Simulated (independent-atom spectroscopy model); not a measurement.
# CaP₂Pd₂: calculated X-ray and electron spectroscopy data

Density 6.261 g/cm³ (from a DFT-relaxed cell); formula mass 315 g/mol; mass fractions Ca 12.7 %, P 19.7 %, Pd 67.6 %.

**Electron backscattering and penetration.** Simulated by single-scattering Monte Carlo in a thick homogeneous target (6000 tracks per energy, so values carry statistical noise): Dirac partial-wave elastic cross sections of free atoms and continuous slowing down by the Joy-Luo formula, without straggling or secondary electrons. Tracks are followed down to 3 % of the beam energy or 100 eV, whichever is larger.

Beam tilt 60° from the normal.

```tsv
beam (keV)	backscatter coefficient	mean exit energy / beam energy	depth holding 99 % of tracks (nm)	median deposition depth (nm)	radius holding 90 % of exits (nm)
15	0.52	0.79	820	210	500
20	0.53	0.79	1300	350	820
25	0.53	0.79	1900	510	1200
```

**Microprobe k-ratios.** k-ratios are calculated against notional pure-element standards by Monte Carlo with 8000 tracks; absorption is included, secondary fluorescence is not, and H to Be give no line.

Beam 10 keV at normal incidence, take-off angle 52.5°.

```tsv
line	mass share (%)	k-ratio	k / mass fraction	escaping fraction	mean depth (nm)
Ca Kα	12.7	0.136	1.07	0.90	110
P Kα	19.7	0.210	1.07	0.90	130
Pd Lα	67.6	0.607	0.90	0.94	120
```

Cost: of two timed runs behind this (inputs of 5 atoms), the shorter needed 0.39 s of wall time and the longer 1.5 s, on one thread of Intel Xeon at 2.6 GHz (Ice Lake). The hosts were shared, so the times are rough.
